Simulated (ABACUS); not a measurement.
# Ta2C under changes of volume

One of the cells (13.774 Å³/atom); the others are scaled copies at fixed shape and fractional positions:

```
Ta C
1.0
     3.10590    0.00000    0.00000
    -1.55295    2.68979    0.00000
     0.00000    0.00000    4.94640
Ta C
2 1
Direct
  0.66667 0.33333 0.74799
  0.33333 0.66667 0.25201
  0.00000 0.00000 0.00000
```

| Quantity | Value |
| --- | --- |
| Program | ABACUS 3.10.1 |
| Functional | PBE |
| Potentials or basis | PseudoDojo NC SR 0.4.1 PBE standard |
| Cutoff | 1361 eV |
| Density cutoff | 5442 eV |
| Basis | DZP LCAO (the cutoffs set its grid) |
| k mesh | 10 × 10 × 6 |
| Occupations | fermi-dirac, width 0.05 eV |
| Spin | no spin polarisation |

```tsv
volume (Å³/atom)	energy over the lowest point (meV/atom)	pressure (GPa)	largest force (eV/Å)
12.948	76.25	24.9	0.927
13.223	39.94	17.4	0.712
13.499	15.90	10.7	0.513
13.774	2.94	4.5	0.328
14.050	0.00	-1.0	0.156
14.325	?	?	?
14.601	20.37	-10.5	0.150
```

Task: What does the run at 14.325 Å³/atom give?

Result: Energy over the lowest point 6.09 meV/atom; pressure -6.0 GPa; largest force 0.003 eV/Å.

Worked out: A Birch-Murnaghan fit of order 3 (a polynomial in V^(-2/3)) to the other rows has its minimum at 14.00 Å³/atom with B0 = V·E''(V) = 272 GPa and B' = 4.2 at fixed shape and positions, which overstates the stiffness. It gives 6.09 meV/atom at 14.325 Å³/atom, against the run's 6.09, and -dE/dV = -6.0 GPa, against -6.0.

Energies are extrapolated to zero smearing.

Caveats: the atomic orbitals were generated for these runs and aren't a published set; the basis of atomic orbitals isn't converged, which shifts pressures, moduli and gaps.

Cost: 7 timed runs behind this (PBE equation of state; inputs of 3 atoms) took 5.2 to 6 s of wall time each (median 5.5 s), on 4 MPI ranks of Intel Xeon Platinum 8581C (Emerald Rapids). Launch command: `OMP_NUM_THREADS=1 mpirun -np 4 abacus > log`. The hosts were shared, so the times are rough.
